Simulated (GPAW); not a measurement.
Crystal: HfTe2.

```xyz
3
Lattice="3.9924 0.0000 0.0000 -1.9962 3.4575 0.0000 0.0000 0.0000 7.0324" Properties=species:S:1:pos:R:3 pbc="T T T"
Hf    0.0000    0.0000    0.0000
Te    1.9962    1.1525    5.2933
Te    0.0000    2.3050    1.7391
```

The cell is a database's computed one.

| Item | Value |
| --- | --- |
| Program | GPAW 26.7.0 |
| Task | relaxation of cell and atoms |
| Functional | SOGGA |
| Potentials or basis | PAW data sets generated in the run's folder for this functional |
| Cutoff | 600 eV |
| Basis | pw |
| k mesh | 6 × 6 × 3 |
| Occupations | fermi-dirac, width 0.05 eV |
| Spin | no spin polarisation |

At the start: pressure -2.3 GPa; volume 32.36 Å³/atom.

**Question.** How do energy, volume and symmetry change on relaxing?

**Answer.** Over 27 steps the energy falls by 27.0 meV/atom and the volume is 28.90 Å³/atom (-10.7 %); space group P-3m1 (No. 164, to 0.05 Å).

The path:
```tsv
step	energy change (eV)	largest force (eV/Å)	pressure (GPa)	volume (Å³)
1	0.0000	0.0170	-2.31	97.07
2	-0.0070	0.0264	-2.05	96.62
3	-0.0180	0.1047	-1.55	95.78
4	-0.0292	0.1993	-0.90	94.66
5	-0.0379	0.2803	-0.23	93.41
6	-0.0445	0.3129	0.28	92.24
7	-0.0503	0.2789	0.50	91.28
8	-0.0549	0.1824	0.41	90.57
9	-0.0565	0.0329	0.04	90.02
10	-0.0567	0.0333	0.04	90.02
11	-0.0570	0.0341	0.03	90.03
12	-0.0575	0.0353	0.02	90.03
13	-0.0581	0.0370	0.00	90.04
14	-0.0588	0.0391	-0.02	90.05
15	-0.0596	0.0417	-0.04	90.05
16	-0.0604	0.0447	-0.07	90.05
17	-0.0614	0.0486	-0.10	90.04
18	-0.0625	0.0533	-0.13	90.02
19	-0.0638	0.0591	-0.17	89.97
20	-0.0651	0.0658	-0.20	89.90
21	-0.0666	0.0728	-0.24	89.77
22	-0.0684	0.0795	-0.27	89.56
23	-0.0705	0.0843	-0.29	89.27
24	-0.0730	0.0850	-0.28	88.85
25	-0.0759	0.0788	-0.26	88.30
26	-0.0787	0.0628	-0.20	87.59
27	-0.0809	0.0346	-0.11	86.71
```

Final structure:
```xyz
3
Lattice="3.8805 0.0000 0.0000 -1.9402 3.3606 0.0000 0.0000 0.0000 6.6494" Properties=species:S:1:pos:R:3 pbc="T T T"
Hf    0.0000    0.0000    0.0000
Te    1.9402    1.1202    4.8747
Te    0.0000    2.2404    1.7747
```

Caveat: the real-space grid changes only in steps as the cell moves.

Timing: the SOGGA cell relaxation behind this (3 atoms in its input) took 6.1 min of wall time on one thread of AMD EPYC 9R14 (Zen 4). The host was shared with other jobs, which can slow a run.
